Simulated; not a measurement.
# TiPd (Pm-3m): notebook, part 2 of 2

The steps go on from the part before.

**3. Relaxation of cell and atoms, PBEsol, target pressure 2 GPa, at which the enthalpy is minimised**

File input.yaml:

```yaml
crystal:
  lattice:
    - [3.18, 0.0, 0.0]
    - [0.0, 3.18, 0.0]
    - [0.0, 0.0, 3.18]
  atoms:
    - { symbol: Pd, position: [0.0, 0.0, 0.0] }
    - { symbol: Ti, position: [0.5, 0.5, 0.5] }
hamiltonian:
  xc: pbesol
  pseudopotentials: { kind: paw }
kpoints:
  mp_grid: { grid: [8, 8, 8] }
scf:
  occupations: { method: fermi_dirac, width: 0.05 }
output:
  forces: true
  stress: true
  eigenvalues: true
relax:
  f_tol: 0.01
  max_steps: 40
  cell: { stress_tol: 0.05, p_target: 2.0 }
```

Potentials or basis: built-in PAW.

Launch:

```sh
$ dft run input.yaml --threads 2 --pin off --max-ram 5632MiB --backend cpu --events-out ev --progress --plain --runs-dir out
```

The log of the run:

```text
Warning: RAYON_NUM_THREADS=2 ignored (pool sized by the plan → 2); use --threads N
Engine: dft, x86_64-unknown-linux-gnu
Pseudopotentials: kind: paw
Pseudopotential: Pd, paw, valence charge 18, recommended cutoff 420 eV (normal), Pd.paw
Pseudopotential: Ti, paw, valence charge 12, recommended cutoff 420 eV (normal), Ti.paw
Functional definition: PBEsol
  exchange = pbesol_x
  correlation = pbesol_c
Crystal: 2 atoms, lattice volume = 32.157 Å³
Basis set: ecut = 420 eV, 619 PW (Γ), exchange–correlation on 48×48×48 points (8 copies of the dense FFT grid, shifted against one another)
Bands: 19, of which v1, the nominal top of the filled ones, is band 15 counted from 1 (14 counted from 0)
Symmetry: 48 space group operations
Space group: Pm-3m (ITA 221), of the structure as read, at distance tolerance 3.2e-5 Å
k-points: 35 of 512
Non-local potential: Pd, projectors of the file, l = 0: 2, l = 1: 2, l = 2: 2, l = 3: 1
Non-local potential: Ti, projectors of the file, l = 0: 3, l = 1: 2, l = 2: 3, l = 3: 1
PAW form: soft (Blöchl's): semilocal exchange-correlation on the pseudo side does not see the compensation charge
PAW frozen core: Pd, regenerated for the run's functional, and the local potential with it (the file was generated under x = pbe(κ = 0.804, μ = 0.2195149727645171), c = pbe(β = 0.06672455060314922))
PAW frozen core: Ti, regenerated for the run's functional, and the local potential with it (the file was generated under x = pbe(κ = 0.804, μ = 0.2195149727645171), c = pbe(β = 0.06672455060314922))
PAW one-centre angular grid: Pd, 590 points (default); XC on 64 Gauss nodes
PAW one-centre angular grid: Ti, 590 points (default); XC on 64 Gauss nodes
Initial density: superposition of atomic densities (neutral atoms: chi_scale 0, normalization atom), corrected by the library's trained network
Initial wavefunctions: pseudopotential atomic-orbital guess
Functional: x = pbesol(κ = 0.804, μ = 0.12345679012345678), c = pbesol(β = 0.046)
SCF iter   1: F=—  HF=-9381.486594 eV  |F-HF|=—  |Δ(HF+E_count)|=         —  Δρ=9.73e-3  dr2=2.88e-2  ethr=1.77e-3  ⟨swp⟩=4.9  Hψ=2682  notcnv=0
preconditioner: auto → none  [metal: Δε(μ)=0.054 eV  Ē_g=4.539 eV  σ=0.050 eV  W_gap=0.26  n_scr=6 (ndim 8)  ℏωp=24.5 eV  f_vac=0.000  D(μ)=3.49/eV (n_scr^D=56)  sad-step TF]
SCF iter   2: F=—  HF=-9381.480728 eV  |F-HF|=—  |Δ(HF+E_count)|=   5.87e-3  Δρ=3.76e-3  dr2=4.45e-3  ethr=9.60e-5  ⟨swp⟩=2.5  Hψ=1206  notcnv=0
SCF iter   3: F=—  HF=-9381.479477 eV  |F-HF|=—  |Δ(HF+E_count)|=   1.25e-3  Δρ=4.07e-4  dr2=4.11e-5  ethr=1.48e-5  ⟨swp⟩=2.0  Hψ=1032  notcnv=0
SCF iter   4: F=—  HF=-9381.479463 eV  |F-HF|=—  |Δ(HF+E_count)|=   1.31e-5  Δρ=6.67e-5  dr2=7.98e-7  ethr=1.37e-7  ⟨swp⟩=2.5  Hψ=1108  notcnv=0
iter 5 did not close the SCF: its close was put off for the readings that it lacked (scf_convergence_deferred on its scf_iter line)
SCF iter   5: F=-9381.479464 eV  HF=-9381.479464 eV  |F-HF|=7.26e-9  |Δ(HF+E_count)|=   2.17e-7  Δρ=1.10e-5  dr2=3.26e-8  ethr=2.66e-9  ⟨swp⟩=2.0  Hψ=1112  notcnv=0
SCF iter   6: F=-9381.479464 eV  HF=-9381.479464 eV  |F-HF|=2.07e-10  |Δ(HF+E_count)|=   9.38e-9  Δρ=1.06e-6  dr2=2.26e-10  ethr=1.09e-10  ⟨swp⟩=2.0  Hψ=2116  notcnv=0
SCF 1 converged in 6 iterations: F = -9381.479464 eV  dr2 = 2.26e-10
relax step   1: F+E_penalty+E_count = -9381.47946362 eV  Δ(F+E_penalty+E_count) = +0.000e0 eV  max|allowed force component| = 2.498e-30 eV/Å  Δτ_max = 0.0000 Å  P = -6.848 GPa  Ω = 32.157 Å³  (6 SCF iters, dr2 threshold 1.00e-7 eV, accepted)
Crystal: 2 atoms, lattice volume = 28.532 Å³
Basis set: ecut = 420 eV, 587 PW (Γ), exchange–correlation on 48×48×48 points (8 copies of the dense FFT grid, shifted against one another)
Initial density: handed on by an earlier stage of this run
Initial wavefunctions: those handed on with the density
[... 48 lines left out ...]
SCF 5 converged in 6 iterations: F = -9381.508822 eV  dr2 = 2.94e-12
relax step   5: F+E_penalty+E_count = -9381.50882223 eV  Δ(F+E_penalty+E_count) = -2.342e-4 eV  max|allowed force component| = 6.081e-30 eV/Å  Δτ_max = 0.0000 Å  P = +2.001 GPa  Ω = 30.405 Å³  energy of the carried Pulay correction = +3.303e-4 eV  (6 SCF iters, dr2 threshold 3.05e-8 eV, accepted)
Initial wavefunctions: pseudopotential atomic-orbital guess (no wavefunctions were taken with the density)
iter 1 solved again at ethr=3.27e-8 eV; its pass at ethr=3.10e-3 eV (dr2=9.82e-6 eV) is discarded
SCF iter   1: F=—  HF=-9381.508404 eV  |F-HF|=—  |Δ(HF+E_count)|=         —  Δρ=8.93e-5  dr2=4.10e-7  ethr=3.27e-8  ⟨swp⟩=3.0  Hψ=4351  notcnv=0
preconditioner: auto → none  [metal: Δε(μ)=0.062 eV  Ē_g=4.818 eV  σ=0.050 eV  W_gap=0.28  n_scr=6 (ndim 8)  ℏωp=25.2 eV  f_vac=0.000  D(μ)=3.57/eV (n_scr^D=56)]
SCF iter   2: F=—  HF=-9381.508407 eV  |F-HF|=—  |Δ(HF+E_count)|=   3.05e-6  Δρ=4.19e-5  dr2=1.12e-7  ethr=1.37e-9  ⟨swp⟩=2.0  Hψ=1171  notcnv=0
SCF iter   3: F=—  HF=-9381.508407 eV  |F-HF|=—  |Δ(HF+E_count)|=   3.43e-8  Δρ=9.96e-6  dr2=1.77e-8  ethr=3.73e-10  ⟨swp⟩=2.0  Hψ=879  notcnv=0
SCF iter   4: F=—  HF=-9381.508407 eV  |F-HF|=—  |Δ(HF+E_count)|=   2.59e-9  Δρ=1.75e-6  dr2=2.27e-10  ethr=5.90e-11  ⟨swp⟩=2.0  Hψ=1115  notcnv=0
iter 5 did not close the SCF: its close was put off for the readings that it lacked (scf_convergence_deferred on its scf_iter line)
SCF iter   5: F=-9381.508407 eV  HF=-9381.508407 eV  |F-HF|=3.64e-12  |Δ(HF+E_count)|=  2.04e-10  Δρ=2.09e-7  dr2=8.43e-12  ethr=1.00e-12  ⟨swp⟩=1.1  Hψ=726  notcnv=0
SCF iter   6: F=-9381.508407 eV  HF=-9381.508407 eV  |F-HF|=0.00e0  |Δ(HF+E_count)|=    0.00e0  Δρ=1.10e-8  dr2=1.12e-14  ethr=1.00e-12  ⟨swp⟩=3.4  Hψ=2561  notcnv=0
SCF 6 converged in 6 iterations: F = -9381.508407 eV  dr2 = 1.12e-14
relax step   6: F+E_penalty+E_count = -9381.50840749 eV  Δ(F+E_penalty+E_count) = +4.147e-4 eV  max|allowed force component| = 5.226e-30 eV/Å  Δτ_max = 0.0000 Å  P = +2.020 GPa  Ω = 30.405 Å³  stress off target by 1.96e-2 GPa  SCF on the basis re-selected at this cell (its energy is not comparable with the rows above)  (6 SCF iters)
basis re-selected at this cell: Δ(F+E_penalty+E_count) = +4.147e-4 eV, ΔP = +0.018 GPa vs the last step (what re-selecting the basis moved, of the pressure what is left beyond the Pulay correction that the steps carried, after the strain that the cell walked since its last selection, with what the two solves' SCF thresholds leave and, on support functions, any second-order correction that the steps lacked; it is no measure of the basis error at this ecutwfc). This SCF's stress stands 1.96e-2 GPa from its target on what of the cell is left free (relax.cell.stress_tol is 5.00e-2 GPa) and its largest allowed force component is 5.23e-30 eV/Å (relax.f_tol is 1.00e-2 eV/Å): within both
SCF converged after 6 iterations
Free energy (F): -9381.508407 eV
Harris-Foulkes:  -9381.508407 eV  (|F-HF|=0.00e0)
Internal energy: -9381.479791 eV  (E = F + TS)
E sigma→0 (E₀):  -9381.494099 eV
Entropy (-TS):   -0.028616 eV (-14.308 meV/atom)
Fermi energy:    17.982538 eV
--- Per-component energies (eV) ---
  E_band       = -300.046586
  E_kinetic    = 787.314526
  E_local      = -2641.712726  (includes V_loc(G=0)·N_el)
  E_nonlocal   = 225.861833
  E_hartree    = 1081.121250
  E_xc         = -266.038407
  E_vxc        = -334.863523  (∫ρ·V_xc dr)
  E_paw        = -4706.259972  (= ΣΔE_a)
  E_vpaw       = -498.889539  (= ΣTr[D̂ρ^β])
  E_aug_tail   = 0.000340  (compensation charges beyond the density's cutoff)
  E_ewald      = -3862.208545
  E_core_change = 0.441908  (= ΣΔE_core)
  E_smearing   = -0.028616  (= −TS)
  E_closure    = 0.000000  (closes the sum)
  Σ components = -9381.508407   (vs F -9381.508407, Δ=0.00e0)
--- Forces (eV/Å), atoms counted from 1 ---
  atom   1  Pd     0.00000000     0.00000000    -0.00000000
  atom   2  Ti    -0.00000000     0.00000000     0.00000000
  max |Σ_I F_I| component: 1.06e-29 eV/Å
--- Stress (GPa, compression-positive) ---
        2.019564      -0.000000       0.000000
       -0.000000       2.019564      -0.000000
        0.000000      -0.000000       2.019564
  P = ⅓ Tr σ = 2.0196 GPa (20.196 kbar)
--- Band table (eV; the first three rows and the last of 35) ---
  k-point 0: bands = ["-67.2062", "-39.1874", "-32.9226", "-32.9226", "-32.9226", "-15.4437", "-15.4437", "-15.4437", "10.3850", "12.5191", "12.5191", "14.8163", "14.8163", "14.8163", "18.4893", "18.4893", "20.3056", "20.3056", "20.3056"]
  k-point 1: bands = ["-67.2057", "-39.1854", "-32.9296", "-32.9218", "-32.9218", "-15.4738", "-15.4425", "-15.4425", "10.6795", "12.6301", "12.6962", "14.7660", "14.7660", "14.8724", "18.3042", "18.5517", "19.9147", "19.9147", "20.2124"]
  k-point 2: bands = ["-67.2046", "-39.1805", "-32.9464", "-32.9199", "-32.9199", "-15.5458", "-15.4393", "-15.4393", "11.4860", "12.9293", "13.1686", "14.6497", "14.6497", "15.0157", "17.8267", "18.5984", "19.1731", "19.1731", "19.9803"]
  k-point 34: bands = ["-67.1968", "-39.1343", "-32.9666", "-32.9666", "-32.9666", "-15.6027", "-15.6027", "-15.6027", "13.3921", "13.3921", "13.3921", "16.0455", "16.0455", "16.1719", "16.1719", "16.1719", "20.5082", "20.5082", "25.0930"]
--- Relaxed structure (5 steps of the walk, 4 accepted, 1 SCFs on fresh bases) ---
  F+E_penalty+E_count = -9381.50840749 eV   max|allowed force component| = 5.226e-30 eV/Å   (the final SCF, on the basis selected at the relaxed cell)
  cell:  # Å, volume = 30.4055 Å³
    - [3.1211681871927555, -6.018531076210112e-34, 8.345696425678021e-34]
    - [-7.623472696532807e-34, 3.1211681871927555, -8.024708101613482e-36]
    - [8.666684749742561e-34, -8.024708101613482e-36, 3.1211681871927555]
  atoms:
    - { symbol: Pd, position: [1.1475518084421e-48, -2.8688795211052497e-49, 5.7377590422104994e-49] }
    - { symbol: Ti, position: [0.5, 0.5, 0.5] }
```

It took 4.4 s on 2 threads of AMD EPYC 7R13 (Zen 3), shared host; peak memory 0.38 GiB.

What came out:

```
Free energy                                            : -9381.5084 eV
Relaxed volume                                         : 15.20 Å³/atom
Relaxed cell                                           : a = 3.121 Å, b = 3.121 Å, c = 3.121 Å, α = 90.00°, β = 90.00°, γ = 90.00°
Space group after relaxing (to 0.05 Å)                 : Pm-3m (No. 221)
Energy change on relaxing (the enthalpy is what falls) : -14.5 meV/atom
Ionic steps                                            : 5
Pressure after relaxing                                : 2.0 GPa
Band gap on the k mesh                                 : none (metal or under the smearing width)
```

The path:
| step | energy change (eV) | largest force (eV/Å) | volume (Å³) |
| --- | --- | --- | --- |
| 1 | 0.0000 | 0.0000 | 32.16 |
| 2 | -0.0310 | 0.0000 | 30.59 |
| 3 | -0.0291 | 0.0000 | 30.39 |
| 4 | -0.0294 | 0.0000 | 30.41 |
| 5 | -0.0289 | 0.0000 | 30.41 |

Final structure:
```
Pd Ti
1.0
     3.12117    0.00000    0.00000
     0.00000    3.12117    0.00000
     0.00000    0.00000    3.12117
Pd Ti
1 1
Direct
  0.00000 0.00000 0.00000
  0.50000 0.50000 0.50000
```

Caveat: the plane-wave basis is chosen anew once the cell has moved, so the energies of steps on either side of that aren't comparable; the PAW data sets come from PBE, with cores solved anew for the run's functional, which leaves a small shift of forces and pressure.

**4. Relaxation of cell and atoms, PBEsol, target pressure 5 GPa, at which the enthalpy is minimised**

input.yaml, as its differences from that of step 3:

```diff
@@ -22,2 +22,2 @@
   max_steps: 40
-  cell: { stress_tol: 0.05, p_target: 2.0 }
+  cell: { stress_tol: 0.05, p_target: 5.0 }
```

Launch:

```sh
$ dft run input.yaml --threads 2 --pin off --max-ram 5632MiB --backend cpu --events-out ev --progress --plain --runs-dir out
```

It took 5.2 s on 2 threads of AMD EPYC 7R13 (Zen 3), shared host; peak memory 0.37 GiB.

The run converged. Its results:

| Quantity | Value |
| --- | --- |
| Free energy | -9381.4978 eV |
| Relaxed volume | 14.96 Å³/atom |
| Relaxed cell | a = 3.104 Å, b = 3.104 Å, c = 3.104 Å, α = 90.00°, β = 90.00°, γ = 90.00° |
| Space group after relaxing (to 0.05 Å) | Pm-3m (No. 221) |
| Energy change on relaxing (the enthalpy is what falls) | -9.1 meV/atom |
| Ionic steps | 5 |
| Pressure after relaxing | 5.0 GPa |
| Band gap on the k mesh | none (metal or under the smearing width) |

Step by step:
```csv
step,energy change (eV),largest force (eV/Å),volume (Å³)
1,0.0000,0.0000,32.16
2,-0.0260,0.0000,30.20
3,-0.0177,0.0000,29.88
4,-0.0188,0.0000,29.92
5,-0.0183,0.0000,29.92
```

Final structure:
```
Pd Ti
1.0
     3.10437    0.00000    0.00000
     0.00000    3.10437    0.00000
     0.00000    0.00000    3.10437
Pd Ti
1 1
Direct
  0.00000 0.00000 0.00000
  0.50000 0.50000 0.50000
```

Levels at points of the mesh, in eV from the Fermi level:
```csv
k point,band 12,band 13,band 14,band 15,band 16,band 17,band 18,band 19
"(0.00, 0.00, 0.00)",-3.23,-3.23,-3.23,0.51,0.51,2.37,2.37,2.37
"(0.00, 0.00, -0.50)",-3.55,-3.55,-2.79,-0.99,-0.49,0.39,0.39,1.68
"(0.00, -0.50, -0.50)",-4.27,-2.02,-0.72,0.50,0.50,0.98,2.43,2.43
"(-0.50, -0.50, -0.50)",-1.97,-1.97,-1.86,-1.86,-1.86,2.58,2.58,7.23
```

Caveat: the plane-wave basis is chosen anew once the cell has moved, so the energies of steps on either side of that aren't comparable; the PAW data sets come from PBE, with cores solved anew for the run's functional, which leaves a small shift of forces and pressure.

**5. Relaxation of cell and atoms, PBEsol, target pressure 10 GPa, at which the enthalpy is minimised**

input.yaml, as its differences from that of step 4:

```diff
@@ -19,2 +19,6 @@
   eigenvalues: true
+  write_density: true
+  write_potential: true
+  elf: true
+  volumetric_format: npy
 relax:
@@ -22,2 +26,2 @@
   max_steps: 40
-  cell: { stress_tol: 0.05, p_target: 5.0 }
+  cell: { stress_tol: 0.05, p_target: 10.0 }
```

Launch:

```sh
$ dft run input.yaml --threads 2 --pin off --max-ram 5632MiB --backend cpu --events-out ev --progress --plain --runs-dir out
```

It took 4.9 s on 2 threads of AMD EPYC 7R13 (Zen 3), shared host; peak memory 0.37 GiB.

It converged, with:

* Free energy: -9381.4638 eV
* Relaxed volume: 14.59 Å³/atom
* Relaxed cell: a = 3.079 Å, b = 3.079 Å, c = 3.079 Å, α = 90.00°, β = 90.00°, γ = 90.00°
* Space group after relaxing (to 0.05 Å): Pm-3m (No. 221)
* Energy change on relaxing (the enthalpy is what falls): +7.8 meV/atom
* Ionic steps: 6
* Pressure after relaxing: 10.0 GPa
* Band gap on the k mesh: none (metal or under the smearing width)

The path:
| step | energy change (eV) | largest force (eV/Å) | volume (Å³) |
| --- | --- | --- | --- |
| 1 | 0.0000 | 0.0000 | 32.16 |
| 2 | 0.1656 | 0.0000 | 27.68 |
| 3 | 0.0008 | 0.0000 | 29.44 |
| 4 | 0.0136 | 0.0000 | 29.21 |
| 5 | 0.0149 | 0.0000 | 29.19 |
| 6 | 0.0157 | 0.0000 | 29.19 |

Final structure:
```
Pd Ti
1.0
     3.07896    0.00000    0.00000
     0.00000    3.07896    0.00000
     0.00000    0.00000    3.07896
Pd Ti
1 1
Cartesian
  0.0000 0.0000 0.0000
  1.5395 1.5395 1.5395
```

Levels at points of the mesh, in eV from the Fermi level:
```csv
k point,band 11,band 12,band 13,band 14,band 15,band 16,band 17,band 18,band 19
"(0.00, 0.00, 0.00)",-5.78,-3.32,-3.32,-3.32,0.53,0.53,2.45,2.45,2.45
"(0.00, 0.00, -0.50)",-3.74,-3.65,-3.65,-2.87,-1.06,-0.47,0.38,0.38,1.72
"(0.00, -0.50, -0.50)",-4.41,-4.41,-2.07,-0.74,0.51,0.51,1.01,2.52,2.52
"(-0.50, -0.50, -0.50)",-4.80,-2.01,-2.01,-1.93,-1.93,-1.93,2.66,2.66,7.42
```

Caveat: the plane-wave basis is chosen anew once the cell has moved, so the energies of steps on either side of that aren't comparable; the PAW data sets come from PBE, with cores solved anew for the run's functional, which leaves a small shift of forces and pressure.

**6. Overview**

```csv
cell,target pressure (GPa),gap on the mesh (eV),pressure (GPa)
relaxed,0,none,0.0
relaxed to 2 GPa,2,none,2.0
relaxed to 5 GPa,5,none,5.0
relaxed to 10 GPa,10,none,10.0
```

Alike in all rows: task relaxation of cell and atoms; level PBEsol; potentials or basis built-in PAW; no spin polarisation; k mesh 8 × 8 × 8; cutoff (eV) 420; smearing fermi-dirac 0.05 eV.

Caveats: the plane-wave basis is chosen anew once the cell has moved, so the energies of steps on either side of that aren't comparable; the PAW data sets come from PBE, with cores solved anew for the run's functional, which leaves a small shift of forces and pressure.

Absolute energies hang on the potentials; compare differences alone.
